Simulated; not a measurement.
Runs of the program on NiTe2 (Melonite). It takes space group P-3m1 (No. 164, trigonal). The conventional cell has a = 3.861 Å, b = 3.861 Å, c = 5.297 Å, α = 90.00°, β = 90.00°, γ = 120.00°. Te (site symmetry 3m) has 3 Ni at 2.59 Å as nearest neighbours. Ni (site symmetry -3m) is surrounded by 6 Te at 2.59 Å.

```tsv
task	level	U	cutoff (eV)	basis error allowed	gap on the mesh (eV)	pressure (GPa)	moment (μB)	largest force (eV/Å)
single point	PBEsol	-	292	0.001 eV/atom	none	-3.1	0.00	0.22
density of states	PBEsol+U	Ni d U = 2 eV	270	0.002 eV/atom	none	-3.3	0.00	0.22
density of states	PBEsol	-	270	0.002 eV/atom	none	-3.1	0.00	0.22
band structure	LDA	-	271	0.002 eV/atom	-	(b)	0.00	0.37
density of states	PBEsol+U	Ni d U = 6 eV	270	0.002 eV/atom	none	(a)	0.33	0.18
density of states	PBEsol+U	Ni d U = 4 eV	270	0.002 eV/atom	none	-3.3	0.21	0.22
```

Alike in all rows: potentials or basis all-electron LAPW, scalar-relativistic; spin collinear, ferromagnetic start; cell as given; k mesh 8 × 8 × 5; smearing fermi-dirac 0.05 eV.

**Question.** Estimate the missing entries.

**Answer.** (a) -2.8; (b) -5.3.

Caveats: the magnetic state may not be the lowest (some runs); U is the effective U less J, on atomic orbitals that reach past the spheres (some runs); the U is typed as a test and isn't derived for this compound (some runs).

A k mesh can miss the band edges, and the runs leave out spin-orbit coupling on Te.

A gap of «none» marks a metal or a gap under the smearing width.

Not every run made on this cell is shown here.

Run times: 6 timed runs behind this (inputs of 3 atoms) needed 16 to 34 s of wall time each (median 24 s), on 4 threads of Arm Neoverse V2. For example: LDA band structure, 21 s; PBEsol single point, 23 s. Launch command: `dft run input.yaml --threads 4 --pin off --max-ram 12288MiB --backend cpu --events-out ev --progress --plain --runs-dir out`. Each time covers all that its run computed. The hosts were shared with other jobs. The program was a development build.
